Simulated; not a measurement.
**KPH₂O₄: field gradients at two levels of theory**

Cell: a computed structure from the Materials Project (it need not be an observed phase).

```cif
data_KPH2O4
_symmetry_space_group_name_H-M 'P2_1/c'
_symmetry_Int_Tables_number 14
_cell_length_a 6.2009
_cell_length_b 4.5595
_cell_length_c 14.4859
_cell_angle_alpha 90.000
_cell_angle_beta 92.032
_cell_angle_gamma 90.000
loop_
_atom_site_label
_atom_site_type_symbol
_atom_site_symmetry_multiplicity
_atom_site_Wyckoff_symbol
_atom_site_fract_x
_atom_site_fract_y
_atom_site_fract_z
K K 4 e 0.2330 0.4883 0.3658
H5 H 2 c 0.0000 0.5000 0.0000
H7 H 4 e 0.2607 0.9940 0.1840
H11 H 2 d 0.5000 0.5000 0.0000
P P 4 e 0.2609 0.4627 0.1246
O17 O 4 e 0.3359 0.2988 0.6903
O21 O 4 e 0.0956 0.1673 0.5519
O25 O 4 e 0.1634 0.7948 0.6831
O29 O 4 e 0.4662 0.9221 0.5775
```

One atom of each set is listed.

First run. Computed with an electronic-structure code: DFT, PBE, plane waves and PAW, scalar-relativistic, 420 eV cutoff, Γ-centred 4×5×2 k-points, Fermi–Dirac smearing 0.02 eV.

```tsv
site	V_zz (10²¹ V/m²)	η
K	-1.29	0.92
H5	0.48	0.46
H7	1.57	0.10
H11	0.58	0.43
P	-2.22	0.64
O17	11.29	0.62
O21	9.48	0.51
O25	8.65	0.19
O29	9.55	0.48
```

Second run. The same atoms and settings, except that the functional is r2SCAN and the cutoff is 500 eV.

Problem. What does the second run give?

Solution. 

```
site   V_zz     η  change of V_zz
   K  -1.35  0.92           -0.06
  H5   0.34  0.68           -0.14
  H7   1.46  0.11           -0.11
 H11   0.44  0.58           -0.14
   P  -2.32  0.66           -0.10
 O17  11.48  0.63           +0.19
 O21   9.65  0.52           +0.17
 O25   8.82  0.20           +0.17
 O29   9.71  0.47           +0.16
```

The largest change of V_zz is on O17, from 11.29 to 11.48. In per cent, |V_zz| changes by +5 on K, -25 to -7 on H, +5 on P, +2 on O (all sites that start above 0.5). Where |V_zz| stays above 0.1, η moves most on H5, from 0.46 to 0.68.

For the second run: The largest force is 0.6 eV/Å, so the atoms aren't at the calculated equilibrium and relaxing them would move these values.

Time and hardware: of two timed runs behind this (inputs of 32 atoms), the shorter took 1.7 min of wall time and the longer 3.5 min, on one thread of Arm Neoverse V1. Launch command: `dft run input.yaml --threads 1 --pin off --max-ram 2560MiB --backend cpu --events-out ev --progress --plain --runs-dir out`. The hosts were shared, so the times are rough. The program was a development build.
